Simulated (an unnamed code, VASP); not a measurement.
# Two plane-wave programs on PtS2

```xyz
3
Lattice="3.5432 0.0000 0.0000 -1.7716 3.0685 0.0000 0.0000 0.0000 5.0388" Properties=species:S:1:pos:R:3 pbc="T T T"
Pt    0.0000    0.0000    0.0000
S     1.7716    1.0228    3.8950
S     0.0000    2.0457    1.1438
```

Alike in both runs: task relaxation of cell and atoms; functional PBE; k mesh 9 × 9 × 5; occupations fermi-dirac, width 0.05 eV; no spin polarisation.

|  | VASP | unnamed code |
| --- | --- | --- |
| version | VASP 6.6.1 | unnamed code |
| potentials or method | VASP PAW PBE potentials, release 54 (Pt, S) | unnamed-code PAW |
| plane-wave cutoff (eV) | 580 | 420 |
| valence electrons in the cell | 22 | 30 |

The unnamed code gave:

| Item | Value |
| --- | --- |
| gap on the k mesh at the Fermi level, each at its own relaxed structure (eV) | 1.57 |
| relaxed volume (Å³/atom) | 23.99 |
| relaxed cell length with the largest relative difference (Å) | 6.496 |
| energy change over the relaxation (meV/atom) | -67 |

Question: Which values does VASP return?

Answer: gap on the k mesh at the Fermi level, each at its own relaxed structure (eV): 1.54; relaxed volume (Å³/atom): 23.46; relaxed cell length with the largest relative difference (Å): 6.365; energy change over the relaxation (meV/atom): -63.

The two sets of potentials don't hold the same shells in valence.

Caveats: the volume moved by over 15 %; spin-orbit coupling is left out, which moves the levels of the heavy elements; this functional lacks dispersion, which binds the layers, so the pressure and a relaxed spacing across them are unreliable, and here the layers came unbound; an odd mesh through Γ misses points on the zone boundary, where band edges often lie (VASP); the volume moved by +28 % from the deposited cell, more than functionals usually miss (VASP); odd divisions of the mesh miss points on the zone boundary, where band edges often lie, so the gap on the mesh can be too wide (unnamed code); the plane-wave basis is chosen anew once the cell has moved, so the energies of steps on either side of that aren't comparable (unnamed code). PBE usually gives volumes a little too large and moduli too small.

How long it took:

- unnamed code: 37 s of wall time on 2 threads of an Arm Neoverse V1, started by `dft run input.yaml --threads 2 --pin off --max-ram 5632MiB --backend cpu --events-out ev --progress --plain --runs-dir out`.

Each time is that of a single run on a shared host, so it is rough. The unnamed code's time covers its whole relaxation, of 18 steps. The unnamed code was a development build.
